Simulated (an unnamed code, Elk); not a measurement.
Code against code: RbCl (Fm-3m)

```
CELL_PARAMETERS angstrom
0.00000 3.27400 3.27400
3.27400 0.00000 3.27400
3.27400 3.27400 0.00000
ATOMIC_POSITIONS crystal
Rb 0.00000 0.00000 0.00000
Cl 0.50000 0.50000 0.50000
```

Cell and positions are as listed in the database, not relaxed. Both programs use PBEsol, scalar-relativistic bands, a 6×6×6 mesh for the density and a 12×12×12 mesh for the levels. Elk 11.2.3 with local patches: APW+lo, RKmax 7.5, extra and conduction local orbitals on the fine mesh. The unnamed code: LAPW with a basis error target of 1 meV/atom.

Question: Elk gives a gap of 4.915 eV and a least direct gap of 4.915 eV on the mesh. What does the unnamed code give?

Answer: 4.892 and 4.892 eV: differences of -23 and -23 meV.

Question: How do the interband spectra along x compare, as means of ε₂ over windows of 3 eV (independent particles; Gaussian lines of σ = 0.15 eV in the unnamed code, Lorentzian lines of half width 0.19 eV in Elk)?

Answer: 

```
window (eV)   Elk  unnamed  unnamed/Elk
     3 to 6  0.24    0.18        0.74
     6 to 9  1.94    2.02        1.04
    9 to 12  2.26    2.38        1.05
   12 to 15  1.17    1.10        0.94
   15 to 18  2.04    2.17        1.06
   18 to 21  1.34    1.34        1.00
   21 to 24  0.49    0.47        0.97
```

Lorentzian tails move some weight between windows, most of all next to a gap or a strong peak.

Question: How do the band masses at Γ compare (mₑ, negative for holes; Cartesian directions; Elk from fits to levels on short lines; the unnamed code from band slopes)?

Answer: 

| side | direction | branch from the edge | Elk | unnamed code |
| --- | --- | --- | --- | --- |
| valence | 100 | 3 | -0.636 | -0.632 |
| valence | 100 | 2 | -7.84 | -7.7 |
| valence | 100 | 1 | -7.8 | -7.7 |
| conduction | 100 | 1 | 0.417 | 0.416 |
| valence | 110 | 3 | -0.819 | -0.813 |
| valence | 110 | 2 | -2.08 | -2.07 |
| valence | 110 | 1 | -7.84 | -7.7 |
| conduction | 110 | 1 | 0.417 | 0.416 |
| valence | 111 | 3 | -0.906 | -0.898 |
| valence | 111 | 2 | -2.76 | -2.74 |
| valence | 111 | 1 | -2.76 | -2.74 |
| conduction | 111 | 1 | 0.417 | 0.416 |

Known limits: no spin-orbit coupling on heavy atoms; semilocal gaps are low, and what follows the gap (onsets, screening, light masses) shifts with it; the listed cell is idealised, measured hot or off later refinements; without spin-orbit coupling, bands that meet at the valence top are not the light and heavy holes of experiment.

Timing (inputs of 2 atoms), wall time on one thread of Arm Neoverse V1 or Intel Xeon 6975P-C (Granite Rapids): PBEsol band structure in the unnamed code, 27 s. The hosts were shared, and the unnamed code was a development build.
